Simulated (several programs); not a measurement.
InF3 (R-3c) from semi-empirical methods to plane-wave DFT

InF3 (started from an entry of an open crystallographic database), relaxed with r2SCAN in the unnamed code, was computed with several methods. Space group R-3c (No. 167), trigonal; conventional cell a = 5.297 Å, c = 14.601 Å, 14.78 Å³ an atom. Around In lie 6 F at 2.08 Å; around F lie 2 In at 2.08 Å. Spin-unpolarised throughout; all numbers are computed.

```yaml
crystal:
  lattice:
    - [2.64852, 1.52913, 4.86697]
    - [-2.64852, 1.52913, 4.86697]
    - [0.00000, -3.05825, 4.86697]
  atoms:
    - { symbol: In, position: [0.00000, 0.00000, 0.00000] }
    - { symbol: In, position: [0.50000, 0.50000, 0.50000] }
    - { symbol: F, position: [0.88292, 0.61708, 0.25000] }
    - { symbol: F, position: [0.25000, 0.88292, 0.61708] }
    - { symbol: F, position: [0.61708, 0.25000, 0.88292] }
    - { symbol: F, position: [0.11708, 0.38292, 0.75000] }
    - { symbol: F, position: [0.75000, 0.11708, 0.38292] }
    - { symbol: F, position: [0.38292, 0.75000, 0.11708] }
```

Gaps and times are for a single point on this cell; volume and bulk modulus come from each method's own relaxation or energy curve at fixed shape, which is too stiff where a cell has free coordinates or axes. Times are rough, from shared hosts (Arm Neoverse N1; Arm Neoverse V1). A double dagger marks a value from a curve with shape and coordinates held. PM6 (MOPAC), PM7 (MOPAC), GFN2-xTB (tblite) treat a cluster of cells at its zone centre, which samples few k points: where these miss a band edge, the gap comes out too large for that reason alone. Gaps from k meshes are read at a limited set of points (mesh, symmetry points, PBE's band edges), so each method's own least gap may be somewhat smaller. xTB and the PM methods were fitted mostly to molecules, and can miss a solid's gap by electronvolts. Minimal bases can be far off for gaps. Times of the plane-wave ladder aren't listed, since it ran on unlike processors and cards. GLLB-SC's gap includes the derivative discontinuity. d marks a direct gap, i an indirect one (no mark: not told apart), a dash a value that wasn't computed or didn't pass its checks.

| method | kind | gap (eV) | own volume (Å³/atom) | bulk modulus (GPa) | atoms computed | processor time |
| --- | --- | --- | --- | --- | --- | --- |
| PBEsol | semilocal | – | 15.32 | – | 8 | – |
| light PBE (260 eV and a coarse mesh) | light plane-wave | 4.30 i | – | – | 8 | 2.6 s |
| PM6 (MOPAC) | semi-empirical | 9.34 | – | – | cluster | – |
| PM7 (MOPAC) | semi-empirical | 9.96 | – | – | cluster | – |
| LDA | semilocal | 4.06 i | 13.60 | – | 8 | – |
| GFN2-xTB (tblite) | tight binding | 4.15 | 14.61‡ | 44‡ | cluster | – |
| PBE | semilocal | 4.33 i | 16.37 | 92‡ | 8 | – |
| PBE/SZV (CP2K) | small basis | 3.30 i | – | – | 8 | – |
| r2SCAN | semilocal | 5.13 i | 14.78 | 115‡ | 8 | – |
| PBE+SOC | semilocal | 4.34 i | – | – | 8 | – |
| PBE/DZVP (CP2K) | small basis | 4.20 i | 15.71‡ | 96‡ | 8 | – |
| GLLB-SC (GPAW) | model potential | 7.91 | – | – | 8 | – |
| PBE0 | hybrid | 7.21 i | – | – | 8 | – |
| HSE06 | hybrid | 6.46 i | – | – | 8 | – |
| Hartree-Fock | exact exchange | 16.39 i | – | – | 8 | – |
| DDH-PBE0 | hybrid | 9.28 i | – | – | 8 | – |

Against HSE06 (6.46 eV) and with closed or daggered gaps left aside, the nearest gap at the points sampled is that of PBE0 (+0.75 eV) and the farthest that of Hartree-Fock (+9.93 eV). HSE06 is only a yardstick of convenience: for gaps this wide it usually falls short of measured ones, so a larger value can be the better one.

Volumes against r2SCAN's: PBEsol +3.6 %, LDA -8.0 %, PBE +10.8 %.

Runs without a result: GFN1-xTB (tblite) (single point).

Only the rows marked +SOC include spin-orbit coupling.
